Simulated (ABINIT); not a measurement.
YN:

```
CELL_PARAMETERS angstrom
0.00000 2.43850 2.43850
2.43850 0.00000 2.43850
2.43850 2.43850 0.00000
ATOMIC_POSITIONS crystal
Y 0.00000 0.00000 0.00000
N 0.50000 0.50000 0.50000
```

Base run:

```yaml
Program: ABINIT 10.8.3 (patched build)
Functional: HSE06
Potentials_or_basis: PseudoDojo NC SR PBE v0.4.1 standard
Cutoff: 952 eV
k_mesh: 6 × 6 × 6
Occupations: fixed
Spin: no spin polarisation
```

Its results: band gap on the k mesh 1.06 eV, indirect (least direct gap 1.51 eV); pressure 0.9 GPa.

Task: The run is repeated on the same cell with these changes: functional from HSE06 to PBE. What comes out?

Result: Band gap on the k mesh 0.16 eV, indirect (least direct gap 0.55 eV); pressure 2.6 GPa.

HSE06 gives the wider gap, since exact exchange removes part of the self-interaction.

Caveats: Libxc's HSE differs a little from that of other programs (some runs); the potentials were made for another functional, which shifts forces and pressure (some runs).

A k mesh can miss the band edges.

Wall times with 2 atoms in the input: PBE single point, 5.2 s; HSE06 single point, 46 min. They ran on 8 MPI ranks of Arm Neoverse N1. Launch command: `mpirun --bind-to none -np 8 abinit run.abi > log 2>&1`. This isn't a like-for-like benchmark. The hosts were shared with other jobs.
